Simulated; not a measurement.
**How much do the gradients of AlN with La replacing Al depend on the method?**

Cell: a supercell of AlN (wurtzite type, P6_3mc) built from an entry of the Crystallography Open Database (COD), with the ions relaxed around the defect (PBE).

```xyz
32
Lattice="6.2260 0.0000 0.0000 -3.1130 5.3919 0.0000 0.0000 0.0000 9.9620" Properties=species:S:1:pos:R:3 pbc="T T T"
La    0.0000    1.7973    0.1437
Al    0.0000    1.7973    4.8614
Al   -1.5243    4.5118   -0.0705
Al   -1.5793    4.4801    5.0037
Al    3.1130    1.7602   -0.0705
Al    3.1130    1.8236    5.0037
Al    1.5243    4.5118   -0.0705
Al    1.5793    4.4801    5.0037
Al    1.6070    0.8695    2.6213
Al    1.5737    0.8887    7.3564
Al    0.0000    3.6529    2.6213
Al    0.0000    3.6144    7.3564
Al    4.6190    0.8695    2.6213
Al    4.6523    0.8887    7.3564
Al    3.1130    3.5946    2.4368
Al    3.1130    3.5946    7.4733
N     0.0000    1.7973    2.4606
N     0.0000    1.7973    6.8315
N    -1.5396    4.5030    1.8676
N    -1.5908    4.4734    6.8492
N     3.1130    1.7778    1.8676
N     3.1130    1.8369    6.8492
N     1.5396    4.5030    1.8676
N     1.5908    4.4734    6.8492
N     1.6089    0.8684    4.4768
N     1.7249    0.8014    9.1963
N     0.0000    3.6551    4.4768
N     0.0000    3.7890    9.1963
N     4.6171    0.8684    4.4768
N     4.5011    0.8014    9.1963
N     3.1130    3.5946    4.3280
N     3.1130    3.5946    9.3909
```

Atom numbers follow the list; atoms alike are taken as one site, whose name carries the number of the first.

First run. Level of theory: DFT, PBE, plane waves and PAW, scalar-relativistic, 420 eV cutoff, Γ-centred 4×4×2 k-points, Fermi–Dirac smearing 0.01 eV.

| site | atom | V_zz (10²¹ V/m²) | η |
| --- | --- | --- | --- |
| La | 1 | -19.68 | 0.00 |
| Al2 | 2 | 1.66 | 0.00 |
| Al3 | 3 | 2.10 | 0.39 |
| Al4 | 4 | -0.31 | 0.28 |
| Al9 | 9 | -1.30 | 0.63 |
| Al10 | 10 | 0.99 | 0.00 |
| N17 | 17 | -3.35 | 0.00 |
| N18 | 18 | 0.43 | 0.00 |
| N19 | 19 | -0.84 | 0.26 |
| N20 | 20 | -0.75 | 0.43 |
| N25 | 25 | -1.57 | 0.05 |
| N26 | 26 | -3.55 | 0.06 |
| N31 | 31 | -0.14 | 0.00 |
| N32 | 32 | -0.54 | 0.00 |

Second run. The same atoms and settings, except that the functional is r2SCAN and the cutoff is 500 eV.

Problem. Given the first result, estimate the second.

Solution. 

| site | atom | V_zz | η | change of V_zz |
| --- | --- | --- | --- | --- |
| La | 1 | -20.7 | 0.00 | -1.05 |
| Al2 | 2 | 1.68 | 0.00 | +0.02 |
| Al3 | 3 | 2.06 | 0.40 | -0.04 |
| Al4 | 4 | -0.29 | 0.32 | +0.02 |
| Al9 | 9 | -1.29 | 0.59 | +0.01 |
| Al10 | 10 | 0.99 | 0.00 | 0.00 |
| N17 | 17 | -3.39 | 0.00 | -0.04 |
| N18 | 18 | 0.46 | 0.00 | +0.03 |
| N19 | 19 | -0.87 | 0.29 | -0.03 |
| N20 | 20 | -0.79 | 0.42 | -0.04 |
| N25 | 25 | -1.63 | 0.03 | -0.06 |
| N26 | 26 | -3.64 | 0.05 | -0.09 |
| N31 | 31 | -0.16 | 0.00 | -0.02 |
| N32 | 32 | -0.58 | 0.00 | -0.04 |

The largest change of V_zz is on La, from -19.68 to -20.7. In per cent, |V_zz| changes by +5 on La, -2 to +1 on Al, +1 to +6 on N (all sites that start above 0.5). The table leaves out 2 of the 16 sites, with |V_zz| up to 0.86; their tensors move by 0.01 at most along any direction. The statements above cover all sites.

The defect repeats with the cell of 32 atoms, so it feels its images: sites between two images don't show the values beside a lone defect, and zeros or small values of η there can come from the images' arrangement. Al and N carry a gradient in the pure host already, so the values there aren't the defect's effect alone. The relaxation keeps the site symmetry 3m of the start, so the impurity can move only along its axis; a start off the site could end lower. Without spin–orbit coupling (the program notes it for La) the gradients can shift by some per cent, and by up to a factor of two, as the program warns.
For the first run: The cell keeps the host's lattice, where the PBE pressure is 15 GPa.
For the second run: With these PAW files V_zz is typically within 2 to 3 % of all-electron values, but misses above 10 % occur on Al. The cell keeps the host's lattice, where the r2SCAN pressure is 10 GPa.

Run times: of two timed runs behind this (inputs of 32 atoms), the shorter took 71 s of wall time and the longer 2.1 min, on one thread of Arm Neoverse V2. Launch command: `dft run input.yaml --threads 1 --pin off --max-ram 3072MiB --backend cpu --events-out ev --progress --plain --runs-dir out`. The machines were shared with other jobs. The program was a development build.
